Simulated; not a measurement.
# NbRu: what symmetry allows forces and stress to be

```
CELL_PARAMETERS angstrom
3.06597 0.00000 0.00000
0.00000 3.09744 0.00249
0.00000 0.00281 3.52027
ATOMIC_POSITIONS crystal
Nb 0.00000 0.01795 0.07223
Ru 0.50000 0.48205 0.42777
```

Method: DFT PBE, scalar-relativistic, plane waves, PAW.

Settings: cutoff 420 eV, Γ-centred mesh 12×12×10 on the computed 2-atom cell, Gaussian smearing of 0.10 eV; no spin polarisation.

This distorted cell has space group Pm, with 2 operations.

Q: Without a calculation: in which directions can each atom feel a force?

A: A force must be left unchanged by every operation that keeps its atom in place, so it lies in the space that those operations leave fixed. Atoms that the group maps onto each other feel forces of one size.
```
atom site symmetry operations at the site equivalent to atom allowed force (Cartesian)
 Nb1              m                       2                   1  in the plane normal to (1.00, 0.00, 0.00)
 Ru2              m                       2                   2  in the plane normal to (1.00, 0.00, 0.00)
```

That leaves 4 independent force components of 6, tied by 2 conditions that the forces sum to zero, so 2 remain. A relaxation in this cell that keeps the symmetry moves the atoms in these directions alone.

Q: And the stress tensor?

A: It must be invariant under the point group, which leaves 4 independent components: xz, xy vanish.

Q: Do the computed values obey this?

A: Yes. Forces (eV/Å):
```
Nb1  0.000 -0.675 -2.645
Ru2  0.000  0.675  2.645
```

Stress (GPa, compression positive, xx yy zz yz xz xy): 12.00 9.67 3.46 3.72 0.00 0.00. The program imposes the same operations on density, forces and stress, so this confirms the analysis and is no independent test of the calculation.

Cost: the PBE single point behind this (2 atoms in its input) took 56 s of wall time on one thread (processor not recorded). The program was a development build.
